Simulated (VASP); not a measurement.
CrAgS2 under changes of volume

One of the cells (18.441 Å³/atom); the others are scaled copies at fixed shape and fractional positions:

```
CELL_PARAMETERS angstrom
1.76028 1.01630 6.87221
-1.76028 1.01630 6.87221
0.00000 -2.03260 6.87221
ATOMIC_POSITIONS crystal
Ag 0.84400 0.84400 0.84400
Cr 0.00000 0.00000 0.00000
S 0.26590 0.26590 0.26590
S 0.72870 0.72870 0.72870
```

- Program: VASP 6.6.1
- Functional: PBEsol
- Potentials or basis: VASP PAW PBE potentials, release 64 (Ag, Cr_pv, S)
- Cutoff: 520 eV
- k mesh: 9 × 9 × 9
- Occupations: fermi-dirac, width 0.05 eV
- Spin: collinear spin, ferromagnetic start
- Starting moments: [0.0, 3.0, 0.0, 0.0] μB

```csv
volume (Å³/atom),energy over the lowest point (meV/atom),pressure (GPa),gap on the mesh (eV),largest force (eV/Å)
16.995,2.47,2.1,0.38,0.544
17.357,0.00,-0.1,0.47,0.501
17.718,2.25,-2.0,0.56,0.510
18.441,18.87,-5.3,0.71,0.608
18.803,32.35,-6.7,0.69,0.653
19.164,?,?,?,?
```

Problem. What does the run at 19.164 Å³/atom give?

Solution. Energy over the lowest point 48.77 meV/atom; pressure -7.9 GPa; gap on the mesh 0.66 eV; largest force 0.694 eV/Å.

Worked out: A Birch-Murnaghan fit of order 3 (a polynomial in V^(-2/3)) to the other rows has its minimum at 17.36 Å³/atom with B0 = V·E''(V) = 100 GPa and B' = 4.8 at fixed shape and positions, which overstates the stiffness. It gives 48.71 meV/atom at 19.164 Å³/atom, against the run's 48.77, and -dE/dV = -7.9 GPa, against -7.9. A parabola through the other rows of the gap, of slope -0.13 eV per unit of ln V there, extrapolates to 0.71 eV, against the run's 0.66.

Energies are extrapolated to zero smearing.

Caveats: the PAW data sets were made with another functional, which shifts forces and pressure a little; an odd mesh through Γ misses points on the zone boundary, where band edges often lie; a cell with one magnetic atom can't hold antiferromagnetic order, which such compounds often take. Spin-orbit coupling on Ag is left out.

Cost: 6 timed runs behind this (PBEsol equation of state; inputs of 4 atoms) needed 17 to 22 min of wall time each (median 18 min), on one MPI rank of Intel Xeon Platinum 8375C (Ice Lake). Launch command: `mpirun -np 1 vasp_std > vasp.out`. The hosts were shared with other jobs, which can slow a run.
